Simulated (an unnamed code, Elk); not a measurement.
## YAs (Fm-3m): two all-electron programs compared

```xyz
2
Lattice="0.0000 2.9050 2.9050 2.9050 0.0000 2.9050 2.9050 2.9050 0.0000" Properties=species:S:1:pos:R:3 pbc="T T T"
Y     2.9050    2.9050    2.9050
As    0.0000    0.0000    0.0000
```

Cell and positions are as listed in the database, not relaxed. Both programs use LDA, scalar-relativistic bands, a 8×8×8 mesh for the density and a 16×16×16 mesh for the levels. Elk 11.2.3 with local patches: APW+lo, RKmax 7.5, extra and conduction local orbitals on the fine mesh. The unnamed code: LAPW with a basis error target of 1 meV/atom.

Q: How do the interband spectra along x compare, as means of ε₂ over windows of 3 eV (independent particles; Gaussian lines of σ = 0.15 eV in the unnamed code, Lorentzian lines of half width 0.19 eV in Elk)?

A: 

```csv
window (eV),Elk,unnamed code,unnamed code/Elk
3 to 6,9.95,10.48,1.05
6 to 9,4.70,4.74,1.01
9 to 12,1.37,1.26,0.93
12 to 15,0.84,0.83,0.98
15 to 18,0.24,0.20,0.81
18 to 21,0.13,0.10,–
21 to 24,0.30,0.26,0.86
```

Lorentzian tails move some weight between windows, most of all next to a gap or a strong peak.

Keep in mind: the listed cell is idealised, measured hot or off later refinements; these sums move with the mesh, by several per cent and more for small sheets; Fermi surface not resolved by the mesh.

Wall times with 2 atoms in the input: LDA band structure in the unnamed code, 2.2 min on one thread of Arm Neoverse V2. Each time covers all that its run computed. The hosts were shared with other jobs. The unnamed code was a development build.
